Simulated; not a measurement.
## Zn on a Ga site in AlGaN₂

All numbers below come from DFT PBE, scalar-relativistic, plane waves, PAW. Run with 420 eV cutoff, 2×2×2 k-mesh, shifted by half a step, Gaussian smearing of 0.01 eV, collinear spin in charge 0 alone.

Host crystal, relaxed:

```
Al Ga N
1.0
     3.16827    0.00000    0.00000
     0.00000    3.16827    0.00000
     0.00000    0.00000    4.46314
Al Ga N
1 1 2
Direct
  0.50000 0.50000 0.50000
  0.00000 0.00000 0.00000
  0.50000 0.00000 0.73827
  0.00000 0.50000 0.26173
```

Supercell of 32 atoms, rows in host cell vectors: -2 0 -1; 2 0 -1; 0 -2 1. Atoms relax at the host's cell, keeping the symmetry that the supercell leaves at the site. The cell is small, so energies carry finite-size errors of tenths of an eV. The host's Kohn–Sham gap is 2.65 eV. Atoms are taken from and returned to the elements' standard states. Charged cells are corrected for image charges with the computed static dielectric tensor (mean 9.6) and aligned with the host's potential at far atoms (alignment terms reach 0.18 eV; the program doubts the alignment in some charges, where it is up to 0.18 eV). No band-filling term is added, and the Fermi level counts from the host's valence band top.

Defect: Zn on a Ga site at (0.000, 0.000, 0.000) of the host cell.

Task: What is the formation energy of the neutral defect?

Result: 2.58 eV.

Task: Does the neutral defect carry a moment, and how do its surroundings relax?

Result: It changes the cell's moment by 1.00 μB. The nearest neighbours before are 4 N at 1.97 Å; after relaxation the atoms near the site are 4 N at 2.03 Å; the largest move is 0.06 Å.

Task: Charges +1, 0, -1 were computed. Which is stable where in the gap?

Result: Among the charges computed the stable one is 0 at the valence band top, changing to -1 at 0.37 eV. In charge +1 the extra carrier would gain by moving to a band edge of the host, so it isn't bound in the gap. In charge +1, 0 the cell has partly filled bands: a level of the defect may be part filled, the carrier may sit in the host's bands, or levels may cross between the k points, so transitions that involve it are doubtful. Levels between neighbouring charges: (+1/0) -0.41 eV, (0/-1) 0.37 eV.

Run times: 8 of the runs behind this needed 1.9 to 75 s of wall time each (median 20 s), on 1 to 4 threads of Arm Neoverse N1 or Arm Neoverse V1 (where recorded). Of these: PBE single point, 12 s on 4 threads; PBE relaxation (3 runs), 29 to 75 s each on 4 threads. Launch command of the longest: `dft run input.yaml --threads 4 --pin off --max-ram 6144MiB --backend cpu --events-out ev --progress --plain --runs-dir out`. Each time covers all that its run computed. Some machines were shared, so the times are rough. The program was a development build.
